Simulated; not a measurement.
LuH3O3: field gradients at two levels of theory

Cell: a computed structure from the Materials Project (it need not be an observed phase), taken as it stands.

Space group P6_3/m (No. 176); a = 6.2256, c = 3.4634 Å, γ = 120.00°.

| site | Wyckoff | site symmetry | x | y | z |
| --- | --- | --- | --- | --- | --- |
| Lu | 2c | -6.. | 0.6667 | 0.3333 | 0.7500 |
| H | 6h | m.. | 0.8612 | 0.7229 | 0.2500 |
| O | 6h | m.. | 0.9151 | 0.6010 | 0.2500 |

One atom of each set is listed.

First run. All values are calculated (DFT, PBE, plane waves and PAW, scalar-relativistic, 420 eV cutoff, Γ-centred 5×5×7 k-points, Fermi–Dirac smearing 0.02 eV), not measured.

```csv
site,V_zz (10²¹ V/m²),η
Lu,-10.73,0.00
H,4.29,0.01
O,12.11,0.06
```

Second run. The same atoms and settings, except that the functional is r2SCAN and the cutoff is 500 eV.

Q: What does the second run give?

A: 

```json
{"site": "Lu", "V_zz": "-10.73", "η": "0.00", "change of V_zz": "0.00"}
{"site": "H", "V_zz": "4.22", "η": "0.01", "change of V_zz": "-0.07"}
{"site": "O", "V_zz": "12.73", "η": "0.05", "change of V_zz": "+0.62"}
```

The largest change of V_zz is on O, from 12.11 to 12.73. In per cent, |V_zz| changes by 0 on Lu, -2 on H, +5 on O (all sites that start above 0.5).

Without spin–orbit coupling the gradients at and beside Lu can be off by some per cent, at some sites by more.
For the second run: The largest force is 0.5 eV/Å, so the atoms aren't at the calculated equilibrium and relaxing them would move these values.

Timing: of two timed runs behind this (inputs of 14 atoms), the shorter took 16 s of wall time and the longer 34 s, on one thread of Arm Neoverse V2. Launch command: `dft run input.yaml --threads 1 --pin off --max-ram 2560MiB --backend cpu --events-out ev --progress --plain --runs-dir out`. The hosts were shared, and the program was a development build.
